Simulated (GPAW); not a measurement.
Write an ASE script for GPAW 26.7.0 that does the following.

```
Task                : single point
Functional          : LDA
Potentials or basis : the program's PAW data sets (release 1.2.1) made for this functional
Cutoff              : 450 eV
Basis               : pw
k mesh              : 8 × 8 × 8
Occupations         : fermi-dirac, width 0.05 eV
Spin                : no spin polarisation
Maxiter             : 120
Convergence         : default
```

GaAs:

```xyz
2
Lattice="-2.4781 2.6317 1.4848 2.4781 -2.6317 1.4848 2.4781 2.6317 -1.4848" Properties=species:S:1:pos:R:3 pbc="T T T"
As    0.0000    0.0000    2.8284
Ga    0.0000    2.6317    0.3031
```

Measurements of this composition are mostly on another form, of space group No. 216.

These files were run (other wordings do the same):

run.py

```python
from ase import Atoms
from ase.dft.bandgap import bandgap
from ase.io import write
from ase.units import GPa
from gpaw import GPAW, PW

atoms = Atoms(['As', 'Ga'],
              cell=[[-2.47805, 2.631704, 1.484833],
                    [2.47805, -2.631704, 1.484833],
                    [2.47805, 2.631704, -1.484833]],
              scaled_positions=[[0.952416, 0.952416, 0.0],
                                [0.602063, 0.102063, 0.5]],
              pbc=True)

calc = GPAW(mode=PW(450),
            xc='LDA',
            kpts={'size': (8, 8, 8), 'gamma': True},
            occupations={'name': 'fermi-dirac', 'width': 0.05},
            nbands=11,
            maxiter=120,
            txt='gpaw.txt')
atoms.calc = calc
energy = atoms.get_potential_energy()
forces = atoms.get_forces()
stress = atoms.get_stress()
calc.write('gs.gpw')
write('result.traj', atoms)
print(f'Energy: {energy:.6f} eV')
print('Forces (eV/A):')
print(forces.round(4))
print('Stress (GPa):', (stress / GPa).round(3))
print('Fermi level:', round(calc.get_fermi_level(), 4), 'eV')
print(f'Gap: {bandgap(calc)[0]:.4f} eV, direct: {bandgap(calc, direct=True)[0]:.4f} eV')
```

Potentials or basis: the program's PAW data sets (release 1.2.1) made for this functional, pw.

Run with:

```sh
$ OMP_NUM_THREADS=1 python run.py
```

It gave:

```yaml
Pressure: -5.5 GPa
Largest_force: 0.009 eV/Å
Band_gap_on_the_k_mesh: none (metal or under the smearing width)
```

Caveat: the cutoff is short for stress and forces, so pressures can be off by a GPa or more.

Wall time 23 s on 1 thread of Intel(R) Xeon(R) Platinum 8259CL CPU @ 2.50GHz (Skylake/Cascade Lake), on a shared host, peak memory 0.16 GiB.
